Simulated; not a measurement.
GaAs:

```
As Ga
1.0
    -2.47805    2.63170    1.48483
     2.47805   -2.63170    1.48483
     2.47805    2.63170   -1.48483
As Ga
1 1
Direct
  0.95242 0.95242 0.00000
  0.60206 0.10206 0.50000
```

Measurements of this composition are mostly on another form, of space group No. 216.

```yaml
Program: an electronic-structure code
Task: relaxation of cell and atoms
Functional: LDA
Potentials_or_basis: built-in PAW
Cutoff: "420 eV (not typed: the program's choice for these potentials)"
k_mesh: 10 × 10 × 10
Occupations: fermi-dirac, width 0.05 eV
Spin: no spin polarisation
```

At the start: volume 19.37 Å³/atom.

Where does the relaxation end?

It ends after 8 steps and the volume is 17.81 Å³/atom (-8.0 %); space group I-4m2 (No. 119, to 0.05 Å).

The path:
```
step  energy change (eV)  largest force (eV/Å)  volume (Å³)
   1              0.0000                0.0294        38.73
   2             -0.0530                0.0363        34.73
   3             -0.0624                0.0588        35.72
   4             -0.0709                0.0660        35.93
   5             -0.0752                0.0413        35.74
   6             -0.0766                0.0020        35.62
   7             -0.0766                0.0006        35.62
   8             -0.0760                0.0006        35.62
```

Final structure:
```
As Ga
1.0
    -2.51335    2.51477    1.40906
     2.51335   -2.51477    1.40906
     2.51335    2.51477   -1.40906
As Ga
1 1
Direct
  0.90281 0.90281 0.00000
  0.65167 0.15167 0.50000
```

Caveat: the plane-wave basis is chosen anew once the cell has moved, so the energies of steps on either side of that aren't comparable; the PAW data sets come from PBE, with cores solved anew for the run's functional, which leaves a small shift of forces and pressure.

The LDA cell relaxation behind this (2 atoms in its input) needed 60 s of wall time on 2 threads of Arm Neoverse V1, with a peak memory of 0.44 GiB. Launch command: `dft run input.yaml --threads 2 --pin off --max-ram 5632MiB --backend cpu --events-out ev --progress --plain --runs-dir out`. The host was shared, and the program was a development build.
